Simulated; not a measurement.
Ge:

```xyz
2
Lattice="0.0000 2.8289 2.8289 2.8289 0.0000 2.8289 2.8289 2.8289 0.0000" Properties=species:S:1:pos:R:3 pbc="T T T"
Ge    4.2434    4.2434    4.2434
Ge    2.8289    2.8289    2.8289
```

Program: an electronic-structure code. Alike in all runs: cell as given; cutoff (eV) 316; basis error allowed 0.001 eV/atom. Hardware: 1 thread of Intel(R) Xeon(R) Platinum 8259CL CPU @ 2.50GHz (Skylake/Cascade Lake) (shared host).

Q: Order these runs on this cell by their wall time, lowest first.
A. task band structure; level r2SCAN; potentials or basis all-electron LAPW, scalar-relativistic; spin off; k mesh 8 × 8 × 8; smearing fermi-dirac 0.05 eV
B. task band structure; level PBE; potentials or basis all-electron LAPW, relativistic spinors; spin SOC, no magnetisation; k mesh 6 × 6 × 6; smearing fermi-dirac 0.05 eV
C. task single point; level PBE; potentials or basis all-electron LAPW, scalar-relativistic; spin off; k mesh 8 × 8 × 8; smearing gaussian 0.017 eV

A: C (11 s), A (24 s), B (100 s).

Caveats: the k mesh is thin for a metal, which can move the energy by tens of meV per atom (some runs).
